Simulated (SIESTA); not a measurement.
HgF2 under changes of volume

One of the cells (14.453 Å³/atom); the others are scaled copies at fixed shape and fractional positions:

```
Hg F
1.0
     0.00000    2.78834    2.78834
     2.78834    0.00000    2.78834
     2.78834    2.78834    0.00000
Hg F
1 2
Direct
  0.00000 0.00000 0.00000
  0.75000 0.75000 0.75000
  0.25000 0.25000 0.25000
```

```yaml
Program: SIESTA 5.4.2
Functional: PBEsol
Potentials_or_basis: PseudoDojo 0.4 standard (PBEsol files)
Basis: DZP (energy shift 0.003 Ry; two zetas on semicore shells)
Grid_cutoff: 800 Ry
Energy_shift: 0.003 Ry
k_mesh: 8 × 8 × 8
Occupations: fermi-dirac, width 0.05 eV
Spin: no spin polarisation
```

| volume (Å³/atom) | energy over the lowest point (meV/atom) | pressure (GPa) |
| --- | --- | --- |
| 13.319 | 14.74 | 7.1 |
| 13.603 | 4.93 | 4.1 |
| 13.886 | 0.00 | 1.5 |
| 14.453 | 2.71 | -2.8 |
| 14.736 | ? | ? |
| 15.019 | 18.93 | -6.2 |

Problem. What does the run at 14.736 Å³/atom give?

Solution. Energy over the lowest point 9.35 meV/atom; pressure -4.6 GPa.

Worked out: A Birch-Murnaghan fit of order 3 (a polynomial in V^(-2/3)) to the other rows has its minimum at 14.07 Å³/atom with B0 = V·E''(V) = 112 GPa and B' = 5.2. It gives 9.33 meV/atom at 14.736 Å³/atom, against the run's 9.35, and -dE/dV = -4.6 GPa, against -4.6.

Energies are extrapolated to zero smearing.

Caveats: short orbitals over semicore shells can move pressures by several GPa; the basis of atomic orbitals isn't converged, which shifts pressures, moduli and gaps.

Cost: 6 timed runs behind this (PBEsol single point; inputs of 3 atoms) took 16 to 18 s of wall time each (median 16 s), on one thread of Intel Xeon 6975P-C (Granite Rapids). Launch command of the longest: `siesta HgF2.fdf > HgF2.out 2>&1`. The hosts were shared, so the times are rough.
